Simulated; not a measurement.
# SnS2: a single-point run

Aim: a sound single-point run of SnS2. The structure is shown as the input types it.

Computed with an electronic-structure code (density functional or hybrid calculation with the settings of its input, plane waves (as first typed), unless a step's input says otherwise).

1 further run of the same task is left out (it didn't finish).

## 1. The starting structure

Symmetry: P-3m1, No. 164, trigonal system. Conventional cell: a = 3.661 Å, b = 3.661 Å, c = 5.962 Å, α = 90.00°, β = 90.00°, γ = 120.00°. Sn (site symmetry -3m) has 6 S at 2.57 Å as nearest neighbours. S (site symmetry 3m) has 3 Sn at 2.57 Å as nearest neighbours.

As a file:

```
Sn S
1.0
     3.66076    0.00000    0.00000
    -1.83038    3.17031    0.00000
     0.00000    0.00000    5.96180
Sn S
1 2
Direct
  0.00000 0.00000 0.00000
  0.33333 0.66667 0.24559
  0.66667 0.33333 0.75441
```

## 2. The calculation

Contents of input.yaml:

```yaml
crystal:
  lattice:
    - [3.6607574624, 0.0, 0.0]
    - [-1.8303787312, 3.1703089595, 0.0]
    - [0.0, 0.0, 5.9618049176]
  atoms:
    - { symbol: Sn, position: [0.0, 0.0, 0.0] }
    - { symbol: S, position: [0.3333333333, 0.6666666667, 0.2455903383] }
    - { symbol: S, position: [0.6666666667, 0.3333333333, 0.7544096617] }
kpoints:
  mp_grid: { grid: [6, 6, 4] }
hamiltonian:
  xc: pbe
scf:
  occupations: { method: fixed }
  n_extra_bands: 4
  max_iter: 2
output:
  forces: true
  stress: true
  eigenvalues: true
```

Started as:

```
> dft run input.yaml --threads 4 --pin off --max-ram 3686MiB --backend cpu --events-out ev --progress --plain --runs-dir out
```

Q: Will this input give a usable result? If not, why, and what should change?

The SCF did not converge in 2 cycles. The density residual dr2 fell from 6.3e-4 to 1.3e-4 eV (threshold 1.0e-7) and was still falling. Its last energy is not a result.

Look at the input: scf.max_iter is 2. The run was allowed too few self-consistency cycles to reach its threshold.

Remedy: delete scf.max_iter (the default then holds).

Time and hardware: of two timed runs behind this (inputs of 3 atoms; 1 unconverged or failed), the shorter lasted 0.8 s of wall time and the longer 1.1 s, on 4 threads of Arm Neoverse N1. The hosts were shared, and the program was a development build.
